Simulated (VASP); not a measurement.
CdTe, 4 atoms in the cell. It takes space group P6_3mc (No. 186, hexagonal). Conventional cell: a = 4.488 Å, b = 4.488 Å, c = 8.101 Å, α = 90.00°, β = 90.00°, γ = 120.00°. Around Cd (site symmetry 3m) lie 4 Te at 2.78 to 3.03 Å. Around Te (site symmetry 3m) lie 4 Cd at 2.78 to 3.03 Å. Measurements of this composition are mostly on another form, of space group No. 216.

* Program: VASP 6.6.1
* Task: single point
* Functional: PBEsol
* Potentials or basis: VASP PAW PBE potentials, release 64 (Cd, Te)
* Cutoff: 520 eV
* k mesh: 9 × 9 × 6
* Occupations: gaussian, width 0.05 eV
* Spin: no spin polarisation
* Dipole correction: no
* Further INCAR settings: ALGO = Fast; EDIFF = 1e-06; NBANDS = 26

Potentials or basis: VASP PAW PBE potentials, release 64 (Cd, Te).

Launch:

```console
$ cat potpaw_PBE.64/Cd/POTCAR potpaw_PBE.64/Te/POTCAR > POTCAR
$ mpirun -np 1 vasp_std > vasp.out
```

Hardware: 1 thread of Intel(R) Xeon(R) Platinum 8488C (Sapphire Rapids), on a shared host.

Problem. How long does it take, and how much memory?

Solution. Run time: 120 s on 1 thread of Intel(R) Xeon(R) Platinum 8488C (Sapphire Rapids), on a shared host, peak memory 0.35 GiB. Counts: scf iterations 13, k points 48.
